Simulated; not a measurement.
Crystal: CdO2.

```
Cd O
1.0
     3.47623    0.00000    0.00000
    -1.73811    3.01050    0.00000
     0.00000    0.00000    4.14808
Cd O
1 2
Direct
  0.00000 0.00000 0.00000
  0.33333 0.66667 0.24422
  0.66667 0.33333 0.75578
```

The cell comes from a database or a generator and needn't be the stable form of this composition.

Base run:

```yaml
Program: an electronic-structure code
Functional: PBEsol
Potentials_or_basis: built-in PAW
Cutoff: "420 eV (not typed: the program's choice for these potentials)"
k_mesh: 9 × 9 × 7
Occupations: fermi-dirac, width 0.05 eV
Spin: no spin polarisation
```

Its results: band gap on the k mesh none (metal or under the smearing width); pressure -10.6 GPa; largest force 0.316 eV/Å.

**Question.** After a change of settings the same cell gave: band gap on the k mesh none (metal or under the smearing width); pressure -1.5 GPa; largest force 0.020 eV/Å. Which change was it?
A. functional from PBEsol to PBE; occupations from fermi-dirac, width 0.05 eV to gaussian, width 0.03 eV
B. k mesh from 9 × 9 × 7 to 7 × 7 × 5; spin from no spin polarisation to spin-orbit coupling, no magnetisation; potential files from those of the base run to others of the same set
C. functional from PBEsol to RPBE

**Answer.** C.

RPBE binds less tightly than PBEsol, so the same cell stands under more pressure.

Caveats: the PAW data sets come from PBE, with cores solved anew for the run's functional, which leaves a small shift of forces and pressure.

Wall-clock times with 3 atoms in the input: PBE single point (2 runs), 2.4 to 2.5 s each; PBEsol band structure, 3.8 s; RPBE band structure, 3.9 s; PBEsol band structure with spin-orbit coupling, 34 s. They ran on 2 threads of Arm Neoverse V1. The times give a sense of scale, and aren't a controlled comparison. The hosts were shared, and the program was a development build.
